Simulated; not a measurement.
# AlPO4: further runs on the relaxed cell, part 2 of 3

The task, for AlPO4: relax it again with other functionals.

DFT PBE, scalar-relativistic, plane waves, PAW. The steps go on from the part before. Steps at another level of theory say so in their titles or inputs.

## (3) Relaxing with PBE+D3(BJ)

File input.yaml:

```yaml
crystal:
  lattice:
    - [5.169402076, 0.0, 0.0]
    - [-2.584701038, 4.4768335202, 0.0]
    - [0.0, 0.0, 11.3684906857]
  atoms:
    - { symbol: Al, position: [0.5, 0.5, 0.1666666667] }
    - { symbol: Al, position: [0.0, 0.5, 0.8333333333] }
    - { symbol: Al, position: [0.5, 0.0, 0.5] }
    - { symbol: P, position: [0.5, 0.0, 0.0] }
    - { symbol: P, position: [0.5, 0.5, 0.6666666667] }
    - { symbol: P, position: [0.0, 0.5, 0.3333333333] }
    - { symbol: O, position: [0.7739327349, 0.5801805351, 0.7440627824] }
    - { symbol: O, position: [0.8062478002, 0.5801805351, 0.2559372176] }
    - { symbol: O, position: [0.2260672651, 0.4198194649, 0.7440627824] }
    - { symbol: O, position: [0.4198194649, 0.1937521998, 0.0773961157] }
    - { symbol: O, position: [0.4198194649, 0.2260672651, 0.589270551] }
    - { symbol: O, position: [0.8062478002, 0.2260672651, 0.410729449] }
    - { symbol: O, position: [0.1937521998, 0.4198194649, 0.2559372176] }
    - { symbol: O, position: [0.1937521998, 0.7739327349, 0.410729449] }
    - { symbol: O, position: [0.7739327349, 0.1937521998, 0.9226038843] }
    - { symbol: O, position: [0.5801805351, 0.7739327349, 0.589270551] }
    - { symbol: O, position: [0.5801805351, 0.8062478002, 0.0773961157] }
    - { symbol: O, position: [0.2260672651, 0.8062478002, 0.9226038843] }
basis:
  ecutwfc: 420
kpoints:
  mp_grid: { grid: [6, 6, 2] }
hamiltonian:
  xc: pbe
  dispersion: d3bj
scf:
  occupations: { method: gaussian, width: 0.02 }
output:
  forces: true
  stress: true
  eigenvalues: true
relax:
  adjacent_minimum: "off"
  f_tol: 0.005
  max_steps: 50
  cell: { stress_tol: 0.05 }
```

Started as:

```sh
> dft run input.yaml --threads 4 --pin off --max-ram 10240MiB --backend cpu --events-out ev --progress --plain --runs-dir out
```

What it wrote:

```text
Warning: RAYON_NUM_THREADS=4 ignored (pool sized by the plan → 4); use --threads N
Engine: dft, aarch64-unknown-linux-gnu
Pseudopotentials: kind: paw
Pseudopotential: Al, paw, valence charge 3, recommended cutoff 420 eV (normal), Al.paw
Pseudopotential: P, paw, valence charge 5, recommended cutoff 420 eV (normal), P.paw
Pseudopotential: O, paw, valence charge 6, recommended cutoff 420 eV (normal), O.paw
Functional definition: PBE
  parameter kappa = 0.804
  parameter beta = 0.06672455060314922
  exchange = pbe_x(kappa = kappa, mu = beta*pi^2/3)
  correlation = pbe_c(beta = beta)
Crystal: 18 atoms, lattice volume = 263.096 Å³
Basis set: ecut = 420 eV, 5179 PW (Γ), exchange–correlation on 72×72×160 points (8 copies of the dense FFT grid, shifted against one another)
Bands: 66, of which v1, the nominal top of the filled ones, is band 48 counted from 1 (47 counted from 0)
Symmetry: 12 space group operations
Space group: P6422 (ITA 181), of the structure as read, at distance tolerance 6.4e-5 Å
k-points: 14 of 72
Non-local potential: Al, projectors of the file, l = 0: 2, l = 1: 2, l = 2: 1
Non-local potential: P, projectors of the file, l = 0: 2, l = 1: 2, l = 2: 2
Non-local potential: O, projectors of the file, l = 0: 2, l = 1: 2, l = 2: 1
PAW form: soft (Blöchl's): semilocal exchange-correlation on the pseudo side does not see the compensation charge
PAW one-centre angular grid: Al, 110 points (default); XC on 64 Gauss nodes
PAW one-centre angular grid: P, 110 points (default); XC on 64 Gauss nodes
PAW one-centre angular grid: O, 110 points (default); XC on 64 Gauss nodes
Initial density: superposition of atomic densities (neutral atoms: chi_scale 0, normalization atom), corrected by the library's trained network
Initial wavefunctions: pseudopotential atomic-orbital guess
Functional: x = pbe(κ = 0.804, μ = 0.2195149727645171), c = pbe(β = 0.06672455060314922)
SCF iter   1: F=—  HF=-10708.379608 eV  |F-HF|=—  |Δ(HF+E_count)|=         —  Δρ=1.36e-3  dr2=2.54e-3  ethr=1.77e-3  ⟨swp⟩=8.4  Hψ=4878  notcnv=0  defer=83
preconditioner: auto → Resta (q_TF=auto, 2.306 Å⁻¹)  ε∞=2.8  [insulator: Δε(μ)=5.464 eV  Ē_g=16.518 eV  σ=0.020 eV  W_gap=1.00  n_scr=50 (ndim 8)  ℏωp=22.4 eV  f_vac=0.218  D(μ)=0.00/eV (n_scr^D=0)  ε∞_Penn≈2.8]
SCF iter   2: F=—  HF=-10708.382688 eV  |F-HF|=—  |Δ(HF+E_count)|=   3.08e-3  Δρ=6.13e-4  dr2=4.73e-4  ethr=2.64e-6  ⟨swp⟩=3.2  Hψ=2144  notcnv=0  defer=167
SCF iter   3: F=—  HF=-10708.384124 eV  |F-HF|=—  |Δ(HF+E_count)|=   1.44e-3  Δρ=2.32e-4  dr2=9.67e-5  ethr=4.93e-7  ⟨swp⟩=2.0  Hψ=1329  notcnv=0  defer=167
SCF iter   4: F=—  HF=-10708.384119 eV  |F-HF|=—  |Δ(HF+E_count)|=   5.06e-6  Δρ=5.74e-5  dr2=8.40e-6  ethr=1.01e-7  ⟨swp⟩=2.0  Hψ=1260  notcnv=0  defer=167
SCF iter   5: F=—  HF=-10708.384127 eV  |F-HF|=—  |Δ(HF+E_count)|=   8.57e-6  Δρ=1.60e-5  dr2=6.51e-7  ethr=8.75e-9  ⟨swp⟩=2.0  Hψ=1253  notcnv=0  defer=167
SCF iter   6: F=-10708.384129 eV  HF=-10708.384129 eV  |F-HF|=4.98e-8  |Δ(HF+E_count)|=   1.26e-6  Δρ=3.02e-6  dr2=2.70e-8  ethr=1.04e-10  ⟨swp⟩=18.0  Hψ=5742  notcnv=0
SCF 1 converged in 6 iterations: F = -10708.384129 eV  dr2 = 2.70e-8
relax step   1: F+E_penalty+E_count = -10708.38412868 eV  Δ(F+E_penalty+E_count) = +0.000e0 eV  max|allowed force component| = 4.314e-3 eV/Å  Δτ_max = 0.0000 Å  P = -1.507 GPa  Ω = 263.096 Å³  (6 SCF iters, dr2 threshold 1.00e-7 eV, accepted)
Crystal: 18 atoms, lattice volume = 261.676 Å³
Basis set: ecut = 420 eV, 5107 PW (Γ), exchange–correlation on 72×72×160 points (8 copies of the dense FFT grid, shifted against one another)
Initial density: handed on by an earlier stage of this run
Initial wavefunctions: those handed on with the density
iter 1 solved again at ethr=2.82e-6 eV; its pass at ethr=3.10e-3 eV (dr2=2.71e-3 eV) is discarded
SCF iter   1: F=—  HF=-10708.400344 eV  |F-HF|=—  |Δ(HF+E_count)|=         —  Δρ=9.96e-4  dr2=2.48e-3  ethr=2.82e-6  ⟨swp⟩=4.9  Hψ=3548  notcnv=0
preconditioner: auto → Resta (q_TF=auto, 2.308 Å⁻¹)  ε∞=2.8  [insulator: Δε(μ)=5.512 eV  Ē_g=16.571 eV  σ=0.020 eV  W_gap=1.00  n_scr=50 (ndim 8)  ℏωp=22.5 eV  f_vac=0.215  D(μ)=0.00/eV (n_scr^D=0)  ε∞_Penn≈2.8]
SCF iter   2: F=—  HF=-10708.399585 eV  |F-HF|=—  |Δ(HF+E_count)|=   7.59e-4  Δρ=3.54e-4  dr2=2.42e-4  ethr=2.58e-6  ⟨swp⟩=2.0  Hψ=1552  notcnv=0
SCF iter   3: F=—  HF=-10708.399421 eV  |F-HF|=—  |Δ(HF+E_count)|=   1.64e-4  Δρ=1.48e-4  dr2=7.01e-5  ethr=2.52e-7  ⟨swp⟩=2.2  Hψ=1548  notcnv=0
SCF iter   4: F=—  HF=-10708.399405 eV  |F-HF|=—  |Δ(HF+E_count)|=   1.61e-5  Δρ=2.52e-5  dr2=2.01e-6  ethr=7.30e-8  ⟨swp⟩=2.7  Hψ=1657  notcnv=0
SCF iter   5: F=-10708.399407 eV  HF=-10708.399407 eV  |F-HF|=5.68e-8  |Δ(HF+E_count)|=   1.55e-6  Δρ=5.03e-6  dr2=4.95e-8  ethr=1.87e-9  ⟨swp⟩=10.5  Hψ=5016  notcnv=0
SCF 2 converged in 5 iterations: F = -10708.399407 eV  dr2 = 4.95e-8
relax step   2: F+E_penalty+E_count = -10708.39940699 eV  Δ(F+E_penalty+E_count) = -1.528e-2 eV  max|allowed force component| = 2.025e-2 eV/Å  Δτ_max = 0.0019 Å  P = -0.786 GPa  Ω = 261.676 Å³  energy of the carried Pulay correction = +4.827e-3 eV  (5 SCF iters, dr2 threshold 1.80e-6 eV, accepted)
Crystal: 18 atoms, lattice volume = 259.900 Å³
Basis set: ecut = 420 eV, 5059 PW (Γ), exchange–correlation on 72×72×160 points (8 copies of the dense FFT grid, shifted against one another)
iter 1 solved again at ethr=4.34e-6 eV; its pass at ethr=3.10e-3 eV (dr2=4.16e-3 eV) is discarded
SCF iter   1: F=—  HF=-10708.411762 eV  |F-HF|=—  |Δ(HF+E_count)|=         —  Δρ=1.24e-3  dr2=3.85e-3  ethr=4.34e-6  ⟨swp⟩=4.5  Hψ=3894  notcnv=0
preconditioner: auto → Resta (q_TF=auto, 2.311 Å⁻¹)  ε∞=2.8  [insulator: Δε(μ)=5.551 eV  Ē_g=16.622 eV  σ=0.020 eV  W_gap=1.00  n_scr=50 (ndim 8)  ℏωp=22.6 eV  f_vac=0.212  D(μ)=0.00/eV (n_scr^D=0)  ε∞_Penn≈2.8]
SCF iter   2: F=—  HF=-10708.410582 eV  |F-HF|=—  |Δ(HF+E_count)|=   1.18e-3  Δρ=4.63e-4  dr2=3.96e-4  ethr=4.02e-6  ⟨swp⟩=2.0  Hψ=1563  notcnv=0
SCF iter   3: F=—  HF=-10708.410398 eV  |F-HF|=—  |Δ(HF+E_count)|=   1.84e-4  Δρ=1.88e-4  dr2=1.09e-4  ethr=4.13e-7  ⟨swp⟩=2.4  Hψ=1552  notcnv=0
SCF iter   4: F=—  HF=-10708.410375 eV  |F-HF|=—  |Δ(HF+E_count)|=   2.38e-5  Δρ=3.36e-5  dr2=3.50e-6  ethr=1.14e-7  ⟨swp⟩=2.7  Hψ=1660  notcnv=0
SCF iter   5: F=-10708.410377 eV  HF=-10708.410377 eV  |F-HF|=1.18e-7  |Δ(HF+E_count)|=   2.55e-6  Δρ=7.97e-6  dr2=1.49e-7  ethr=1.66e-9  ⟨swp⟩=10.6  Hψ=4980  notcnv=0
SCF 3 converged in 5 iterations: F = -10708.410377 eV  dr2 = 1.49e-7
relax step   3: F+E_penalty+E_count = -10708.41037736 eV  Δ(F+E_penalty+E_count) = -1.097e-2 eV  max|allowed force component| = 3.185e-2 eV/Å  Δτ_max = 0.0033 Å  P = +0.082 GPa  Ω = 259.900 Å³  energy of the carried Pulay correction = +1.090e-2 eV  (5 SCF iters, dr2 threshold 1.59e-6 eV, accepted)
[... 10 lines left out ...]
relax step   4: F+E_penalty+E_count = -10708.41076256 eV  Δ(F+E_penalty+E_count) = -3.852e-4 eV  max|allowed force component| = 4.337e-2 eV/Å  Δτ_max = 0.0080 Å  P = -0.080 GPa  Ω = 259.580 Å³  energy of the carried Pulay correction = +1.200e-2 eV  (6 SCF iters, dr2 threshold 6.34e-8 eV, rejected (line search))
[... 11 lines left out ...]
relax step   5: F+E_penalty+E_count = -10708.41144505 eV  Δ(F+E_penalty+E_count) = -1.068e-3 eV  max|allowed force component| = 3.190e-4 eV/Å  Δτ_max = 0.0034 Å  P = -0.002 GPa  Ω = 259.769 Å³  energy of the carried Pulay correction = +1.135e-2 eV  (7 SCF iters, accepted)
[... 9 lines left out ...]
relax step   6: F+E_penalty+E_count = -10708.40039613 eV  Δ(F+E_penalty+E_count) = +1.105e-2 eV  max|allowed force component| = 3.827e-4 eV/Å  Δτ_max = 0.0000 Å  P = -0.081 GPa  Ω = 259.769 Å³  stress off target by 8.32e-2 GPa  SCF on the basis re-selected at this cell (its energy is not comparable with the rows above)  (5 SCF iters)
[... 10 lines left out ...]
relax step   7: F+E_penalty+E_count = -10708.40104384 eV  Δ(F+E_penalty+E_count) = -6.477e-4 eV  max|allowed force component| = 6.448e-4 eV/Å  Δτ_max = 0.0005 Å  P = -0.001 GPa  Ω = 259.595 Å³  energy of the carried Pulay correction = +6.020e-4 eV  (5 SCF iters, dr2 threshold 1.73e-8 eV, accepted)
iter 1 solved again at ethr=4.76e-7 eV; its pass at ethr=3.10e-3 eV (dr2=4.57e-4 eV) is discarded
SCF iter   1: F=—  HF=-10708.400832 eV  |F-HF|=—  |Δ(HF+E_count)|=         —  Δρ=4.41e-6  dr2=1.67e-8  ethr=4.76e-7  ⟨swp⟩=6.5  Hψ=7953  notcnv=0
eigensolver tolerance schedule: the retry pair's looser diagonalisation over-reported the residual by 27436.56 of it (diagonalisation noise at an unbounded share of the residual, at the tolerance the schedule requests for it); recorded, not acted on — ethr = c·dr2/N_el stays at c = 1.0e-1
preconditioner: auto → Resta (q_TF=auto, 2.311 Å⁻¹)  ε∞=2.8  [insulator: Δε(μ)=5.539 eV  Ē_g=16.610 eV  σ=0.020 eV  W_gap=1.00  n_scr=50 (ndim 8)  ℏωp=22.6 eV  f_vac=0.213  D(μ)=0.00/eV (n_scr^D=0)  ε∞_Penn≈2.8]
SCF iter   2: F=—  HF=-10708.400752 eV  |F-HF|=—  |Δ(HF+E_count)|=   7.99e-5  Δρ=2.50e-6  dr2=9.35e-9  ethr=1.74e-11  ⟨swp⟩=4.3  Hψ=2663  notcnv=0
SCF iter   3: F=—  HF=-10708.400752 eV  |F-HF|=—  |Δ(HF+E_count)|=   1.72e-9  Δρ=1.58e-6  dr2=2.74e-9  ethr=9.74e-12  ⟨swp⟩=2.8  Hψ=1465  notcnv=0
SCF iter   4: F=—  HF=-10708.400752 eV  |F-HF|=—  |Δ(HF+E_count)|=   4.17e-9  Δρ=3.13e-7  dr2=2.93e-10  ethr=2.85e-12  ⟨swp⟩=2.1  Hψ=1587  notcnv=0
SCF iter   5: F=-10708.400752 eV  HF=-10708.400752 eV  |F-HF|=1.82e-11  |Δ(HF+E_count)|=  3.64e-12  Δρ=2.28e-7  dr2=1.11e-10  ethr=1.00e-12  ⟨swp⟩=8.1  Hψ=3631  notcnv=0
SCF 8 converged in 5 iterations: F = -10708.400752 eV  dr2 = 1.11e-10
relax step   8: F+E_penalty+E_count = -10708.40075192 eV  Δ(F+E_penalty+E_count) = +2.919e-4 eV  max|allowed force component| = 6.568e-4 eV/Å  Δτ_max = 0.0000 Å  P = -0.002 GPa  Ω = 259.595 Å³  stress off target by 2.75e-3 GPa  SCF on the basis re-selected at this cell (its energy is not comparable with the rows above)  (5 SCF iters)
basis re-selected at this cell: Δ(F+E_penalty+E_count) = +2.919e-4 eV, ΔP = -0.002 GPa vs the last step (what re-selecting the basis moved, of the pressure what is left beyond the Pulay correction that the steps carried, after the strain that the cell walked since its last selection, with what the two solves' SCF thresholds leave and, on support functions, any second-order correction that the steps lacked; it is no measure of the basis error at this ecutwfc). This SCF's stress stands 2.75e-3 GPa from its target on what of the cell is left free (relax.cell.stress_tol is 5.00e-2 GPa) and its largest allowed force component is 6.57e-4 eV/Å (relax.f_tol is 5.00e-3 eV/Å): within both
SCF converged after 5 iterations
Free energy (F): -10708.400752 eV
Harris-Foulkes:  -10708.400752 eV  (|F-HF|=1.82e-11)
Internal energy: -10708.400752 eV  (E = F + TS)
E sigma→0 (E₀):  -10708.400752 eV
Fermi energy:    4.126659 eV
--- Per-component energies (eV) ---
  E_band       = -543.437873
  E_kinetic    = 2450.998642
  E_local      = -6749.749661  (includes V_loc(G=0)·N_el)
  E_nonlocal   = 697.162774
  E_hartree    = 2472.114570
  E_xc         = -1198.213960
  E_vxc        = -1410.520778  (∫ρ·V_xc dr)
  E_paw        = -5018.342717  (= ΣΔE_a)
  E_vpaw       = -475.588976  (= ΣTr[D̂ρ^β])
  E_aug_tail   = 0.030409  (compensation charges beyond the density's cutoff)
  E_ewald      = -3360.213917
  E_disp       = -2.186891  (pairwise vdW)
  E_smearing   = -0.000000  (= −TS)
  E_closure    = -0.000000  (closes the sum)
  Σ components = -10708.400752   (vs F -10708.400752, Δ=0.00e0)
--- Forces (eV/Å), atoms counted from 1 ---
  atom   1  Al    -0.00000000     0.00000000    -0.00000000
  atom   2  Al    -0.00000000     0.00000000     0.00000000
  atom   3  Al     0.00000000    -0.00000000     0.00000000
  atom   4  P      0.00000000     0.00000000     0.00000000
  atom   5  P     -0.00000000     0.00000000    -0.00000000
  atom   6  P     -0.00000000     0.00000000     0.00000000
  atom   7  O      0.00065682     0.00007572     0.00012694
  atom   8  O     -0.00065682     0.00007572    -0.00012694
  atom   9  O     -0.00065682    -0.00007572     0.00012694
  atom  10  O     -0.00039399     0.00053096     0.00012694
  atom  11  O      0.00026283    -0.00060669    -0.00012694
  atom  12  O     -0.00026283    -0.00060669     0.00012694
  atom  13  O      0.00065682    -0.00007572    -0.00012694
  atom  14  O      0.00026283     0.00060669     0.00012694
  atom  15  O      0.00039399     0.00053096    -0.00012694
  atom  16  O     -0.00026283     0.00060669    -0.00012694
  atom  17  O      0.00039399    -0.00053096     0.00012694
  atom  18  O     -0.00039399    -0.00053096    -0.00012694
  max |Σ_I F_I| component: 2.15e-17 eV/Å
--- Stress (GPa, compression-positive) ---
       -0.002749      -0.000000       0.000000
        0.000000      -0.002749      -0.000000
        0.000000      -0.000000      -0.001706
  P = ⅓ Tr σ = -0.0024 GPa (-0.024 kbar)
--- Band table (eV; the first three rows and the last of 14) ---
  k-point 0: bands = ["-18.8903", "-18.7212", "-18.7212", "-16.5132", "-16.5132", "-16.2747", "-16.2747", "-16.2520", "-16.2102", "-16.1986", "-16.1705", "-16.1705", "-8.1210", "-7.2056", "-7.2056", "-4.9640", "-4.9640", "-4.5636", "-4.5636", "-4.4475", "-4.2234", "-4.0874", "-4.0874", "-3.6280", "-1.5016", "-1.4800", "-1.4800", "-1.3024", "-1.3024", "-1.1537", "-1.1137", "-0.8853", "-0.8853", "-0.7816", "-0.7816", "-0.5104", "-0.4577", "-0.4237", "-0.4237", "0.4225", "0.5450", "0.5450", "0.9960", "0.9960", "1.1102", "1.2007", "1.3453", "1.3453", "6.8960", "8.6296", "8.6296", "9.8449", "10.1970", "10.1970", "10.2854", "10.2854", "11.0988", "11.1421", "11.1421", "11.6835", "12.2764", "12.2798", "12.2798", "12.7379", "13.3656", "13.3656"]
  k-point 1: bands = ["-18.8378", "-18.8378", "-18.6554", "-16.6247", "-16.3012", "-16.3012", "-16.2789", "-16.2627", "-16.2627", "-16.1939", "-16.1939", "-16.1606", "-7.8612", "-7.8612", "-6.6841", "-5.4358", "-4.5558", "-4.5005", "-4.5005", "-4.4213", "-4.4213", "-4.2677", "-3.7780", "-3.7780", "-1.6062", "-1.4139", "-1.4139", "-1.3911", "-1.2406", "-1.2406", "-1.0171", "-1.0171", "-0.7263", "-0.6883", "-0.6883", "-0.6089", "-0.4817", "-0.4500", "-0.4500", "0.2668", "0.5965", "0.5965", "0.9443", "0.9443", "1.2520", "1.2520", "1.2768", "1.3248", "7.4140", "7.4140", "9.6460", "9.9782", "9.9782", "9.9852", "10.0254", "10.7888", "11.0337", "11.0337", "11.4577", "11.4577", "11.8918", "11.8918", "12.8249", "13.0777", "13.0777", "13.1394"]
  k-point 2: bands = ["-18.8557", "-18.7138", "-18.7017", "-16.5502", "-16.5167", "-16.3112", "-16.2741", "-16.2544", "-16.2139", "-16.2072", "-16.2039", "-16.1738", "-7.9419", "-7.2229", "-7.0655", "-5.1621", "-5.0783", "-4.4659", "-4.4590", "-4.3916", "-4.2547", "-4.1795", "-3.9642", "-3.6910", "-1.5614", "-1.4827", "-1.4705", "-1.4603", "-1.3524", "-1.1286", "-1.0111", "-0.9665", "-0.9539", "-0.6779", "-0.6705", "-0.5319", "-0.5067", "-0.4446", "-0.3929", "0.4754", "0.4911", "0.5284", "0.9930", "1.0417", "1.0519", "1.1458", "1.2460", "1.2770", "7.2645", "8.8188", "8.8639", "10.0771", "10.0925", "10.2367", "10.4057", "10.4882", "10.8696", "11.0539", "11.4192", "11.6392", "11.8768", "11.9840", "12.5294", "12.5598", "12.6118", "13.1297"]
  k-point 13: bands = ["-18.6834", "-18.6834", "-18.6724", "-16.6189", "-16.5729", "-16.5729", "-16.2893", "-16.2387", "-16.2387", "-16.2226", "-16.2226", "-16.1854", "-7.1615", "-7.1615", "-6.5811", "-5.3789", "-5.3789", "-5.2667", "-4.4292", "-4.2325", "-4.0597", "-4.0597", "-3.7678", "-3.7678", "-1.6936", "-1.6936", "-1.6510", "-1.4311", "-1.3586", "-1.3586", "-0.8051", "-0.7874", "-0.7874", "-0.7442", "-0.7442", "-0.7362", "-0.4721", "-0.4721", "-0.2231", "0.4557", "0.4557", "0.6052", "0.8016", "0.8393", "0.8393", "0.9951", "1.1589", "1.1589", "9.5957", "9.5957", "9.8871", "9.9255", "10.3358", "10.3358", "10.7271", "10.7271", "10.9751", "11.1332", "11.1332", "11.6761", "11.8845", "11.8845", "12.0416", "12.2319", "12.2319", "12.2634"]
--- Relaxed structure (6 steps of the walk, 5 accepted, 2 SCFs on fresh bases) ---
  F+E_penalty+E_count = -10708.40075192 eV   max|allowed force component| = 6.568e-4 eV/Å   (the final SCF, on the basis selected at the relaxed cell)
  cell:  # Å, volume = 259.5946 Å³
    - [5.143049693416347, 0.0, 0.0]
    - [-2.5715248467081735, 4.454011687424325, 1.1213094827078872e-35]
    - [0.0, 2.8474582207366914e-35, 11.33244462406014]
  atoms:
    - { symbol: Al, position: [0.49999999999999994, 0.49999999999999994, 0.16666666666666669] }
    - { symbol: Al, position: [-2.6637579974403983e-36, 0.49999999999999994, 0.8333333333333335] }
    - { symbol: Al, position: [0.49999999999999994, 5.718152762656792e-21, 0.5] }
    - { symbol: P, position: [0.49999999999999994, 5.718152762656776e-21, -1.6557126978258944e-23] }
    - { symbol: P, position: [0.49999999999999994, 0.49999999999999994, 0.6666666666666667] }
    - { symbol: P, position: [-1.0655031989761593e-36, 0.49999999999999994, 0.33333333333333337] }
    - { symbol: O, position: [0.7751957479343401, 0.5821291673209981, 0.7441379310340912] }
    - { symbol: O, position: [0.8069334193866579, 0.5821291673209981, 0.25586206896590874] }
    - { symbol: O, position: [0.22480425206565974, 0.41787083267900177, 0.7441379310340912] }
    - { symbol: O, position: [0.41787083267900177, 0.193066580613342, 0.0774712643674246] }
    - { symbol: O, position: [0.41787083267900177, 0.22480425206565982, 0.5891954022992422] }
    - { symbol: O, position: [0.8069334193866579, 0.22480425206565982, 0.41080459770075806] }
    - { symbol: O, position: [0.19306658061334203, 0.41787083267900177, 0.25586206896590874] }
    - { symbol: O, position: [0.19306658061334203, 0.7751957479343401, 0.41080459770075806] }
    - { symbol: O, position: [0.77519574793434, 0.193066580613342, 0.9225287356325755] }
    - { symbol: O, position: [0.5821291673209981, 0.7751957479343401, 0.5891954022992422] }
    - { symbol: O, position: [0.5821291673209981, 0.8069334193866579, 0.0774712643674246] }
    - { symbol: O, position: [0.22480425206565977, 0.8069334193866579, 0.9225287356325755] }
```

Run time: 52 s. Hardware: 4 threads of Arm Neoverse V1, shared host; peak memory 0.75 GiB.

The steps of the relaxation:

| step | energy from step 1 (eV/cell) | largest force component (eV/Å) | pressure (GPa) | volume (Å³) |
| --- | --- | --- | --- | --- |
| 1 | 0.0000 | 0.0043 | -1.51 | 263.10 |
| 2 | -0.0153 | 0.0203 | -0.79 | 261.68 |
| 3 | -0.0262 | 0.0318 | 0.08 | 259.90 |
| 4 | -0.0266 | 0.0434 | -0.08 | 259.58 |
| 5 | -0.0273 | 0.0003 | 0.00 | 259.77 |
| 6 | -0.0163 | 0.0004 | -0.08 | 259.77 |
| 7 | -0.0169 | 0.0006 | 0.00 | 259.59 |
| 8 | -0.0166 | 0.0007 | 0.00 | 259.59 |

Step 1 is the start. Steps 6, 8 each repeat the geometry before them on a plane-wave basis chosen anew, so the energy can jump there without any move. Step 4 was tried and not accepted.

|  | before | after | change |
| --- | --- | --- | --- |
| a (Å) | 5.169 | 5.143 | -0.5 % |
| b (Å) | 5.169 | 5.143 | -0.5 % |
| c (Å) | 11.368 | 11.332 | -0.3 % |
| volume (Å³/atom) | 14.62 | 14.42 | -1.3 % |
| shortest distance (Å) | 1.538 | 1.534 | -0.2 % |
| space group (0.01 Å) | P6_422 | P6_422 | same |

The run keeps the 12 symmetry operations of the start, so it could not have lowered the symmetry.

(Part 2 of 3 ends here.)
